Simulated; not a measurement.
Runs of the program on MnSb. Symmetry: P6_3/mmc, No. 194, hexagonal system. The conventional cell has a = 4.150 Å, b = 4.150 Å, c = 5.780 Å, α = 90.00°, β = 90.00°, γ = 120.00°. Sb (site symmetry -6m2) is surrounded by 6 Mn at 2.80 Å. Around Mn (site symmetry -3m) lie 6 Sb at 2.80 Å and 2 Mn at 2.89 Å.

```tsv
task	level	spin	U	cell	k mesh	cutoff (eV)	points for each segment of the path	hubbard projectors	double counting	gap on the mesh (eV)	pressure (GPa)	moment (μB)	relaxed volume (Å³/atom)
band structure	r2SCAN	non-collinear, ferromagnetic start, SOC	-	as given	7 × 7 × 5	500	14	-	-	none	0.4	(a)	-
phonons	PBEsol	collinear, ferromagnetic start	-	as given	6 × 6 × 4	420	-	-	-	none	-	6.71	-
relaxation of cell and atoms	RPBE+D3(BJ)	collinear, ferromagnetic start	-	relaxed	7 × 7 × 5	420	-	-	-	-	0.0	3.95	15.66
relaxation of cell and atoms	LDA+U	collinear, ferromagnetic start	Mn d U = 4.5 eV	relaxed	7 × 7 × 5	420	-	ortho-atomic (the default)	fll (the default)	-	0.0	8.19	(b)
```

Alike in all rows: potentials or basis built-in PAW; smearing fermi-dirac 0.05 eV.

Problem. Estimate the missing entries.

Solution. (a) 7.48; (b) 22.30.

Caveats: the PAW data sets come from PBE, with cores solved anew for the run's functional, which leaves a small shift of forces and pressure; the magnetic or orbital state may not be the lowest (some runs); the plane-wave basis is chosen anew once the cell has moved, so the energies of steps on either side of that aren't comparable (some runs); the volume moved by over 15 % (some runs); the volume moved by -27 % from the deposited cell, more than functionals usually miss (some runs); the U is typed as a test and isn't derived for this compound (some runs).

A k mesh can miss the band edges, and rows without SOC leave out spin-orbit coupling on Sb.

A gap of «none» marks a metal or a gap under the smearing width.

Runs at the PBE level aren't shown here.

Wall times: LDA+U cell relaxation (4 atoms), 19 s; RPBE+D3(BJ) cell relaxation (4 atoms), 32 s; PBEsol phonon run, 51 s; r2SCAN band structure with spin-orbit coupling (4 atoms), 2.9 min. They ran on 2 threads of Intel Xeon Platinum 8581C (Emerald Rapids). Launch command: `dft run input.yaml --threads 2 --pin off --max-ram 5120MiB --backend cpu --events-out ev --progress --plain --runs-dir out`. Each time covers all that its run computed. The hosts were shared, so the times are rough. The program was a development build.
